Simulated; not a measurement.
## NiI2: the effect of target pressure

The system is NiI2.

```xyz
3
Lattice="1.9460 1.1235 6.5447 -1.9460 1.1235 6.5447 0.0000 -2.2470 6.5447" Properties=species:S:1:pos:R:3 pbc="T T T"
I     0.0000    0.0000   14.7255
I     0.0000    0.0000    4.9085
Ni    0.0000    0.0000    0.0000
```

Alike in all runs:

```yaml
Program: an electronic-structure code
Task: relaxation of cell and atoms
Functional: PBEsol
Potentials_or_basis: all-electron LAPW, scalar-relativistic
Basis_error_allowed: 0.002 eV/atom
k_mesh: 8 × 8 × 8
Occupations: fermi-dirac, width 0.05 eV
Spin: collinear spin, ferromagnetic start
Starting_moments: "[0.0, 0.0, 1.0] μB"
```

Each run relaxes the cell or the atoms first.

```csv
target pressure,relaxed volume (Å³/atom),moment (μB)
0 GPa,28.45,1.91
5 GPa,23.28,1.03
10 GPa,?,?
20 GPa,19.67,0.00
30 GPa,18.45,0.00
```

Problem. What does the run with target pressure 10 GPa give?

Solution. Relaxed volume 21.49 Å³/atom; moment 0.00 μB.

Worked out: In Murnaghan's law V^(-B') rises as a straight line in P. The other rows fit best with B' = 6.5, V0 = 28.51 Å³/atom and B0 = 12 GPa, which gives 21.51 Å³/atom at 10 GPa, against the run's 21.49. A parabola through the other rows of the moment, of slope -0.0955 μB per GPa there, gives 0.56 μB, against the run's 0.00.

Caveats: the volume moved by over 15 % (some runs); the starting moments weren't kept (some runs).

Timing: 5 timed runs behind this (PBEsol cell relaxation; inputs of 3 atoms) needed 1.7 to 3.1 min of wall time each (median 2.1 min), on 4 threads of Intel Xeon 6975P-C (Granite Rapids). Launch command: `dft run input.yaml --threads 4 --pin off --max-ram 12288MiB --backend cpu --events-out ev --progress --plain --runs-dir out`. The hosts were shared, so the times are rough. The program was a development build.
